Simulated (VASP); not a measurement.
Crystal: Ag3Sb.

```
CELL_PARAMETERS angstrom
4.10974 0.00000 0.00000
0.00000 4.10974 0.00000
0.00000 0.00000 4.10974
ATOMIC_POSITIONS crystal
Sb 0.00000 0.00000 0.00000
Ag 0.50000 0.50000 0.00000
Ag 0.50000 0.00000 0.50000
Ag 0.00000 0.50000 0.50000
```

The cell comes from a database or a generator and needn't be the stable form of this composition.

The cell isn't the ideal one: Rh replaced by Ag, lengths x 1.010, strained and moved within the space group.

Base run:

| Quantity | Value |
| --- | --- |
| Program | VASP 6.6.1 |
| Functional | PBEsol |
| Potentials or basis | VASP PAW PBE potentials, release 64 (Sb, Ag) |
| Cutoff | 520 eV |
| k mesh | 10 × 10 × 10 |
| Occupations | gaussian, width 0.1 eV |
| Spin | no spin polarisation |

Its results: band gap on the k mesh none (metal or under the smearing width); pressure 7.9 GPa.

**Question.** The run is repeated on the same cell with these changes: k mesh from 10 × 10 × 10 to 4 × 4 × 4; further incar settings from ALGO = Normal; EDIFF = 1e-07; NBANDS = 27 to ALGO = Normal; EDIFF = 1e-06; NBANDS = 27. What comes out?

**Answer.** Band gap on the k mesh none (metal or under the smearing width); pressure 7.4 GPa.

Caveats: some runs use coarse meshes; the PAW data sets were made with another functional, which shifts forces and pressure a little.

Run times: of two timed runs behind this (PBEsol single point; inputs of 4 atoms), the shorter needed 18 s of wall time and the longer 66 s, on one MPI rank of Intel Xeon Platinum 8488C (Sapphire Rapids). Launch command: `mpirun -np 1 vasp_std > vasp.out`. The hosts were shared with other jobs.
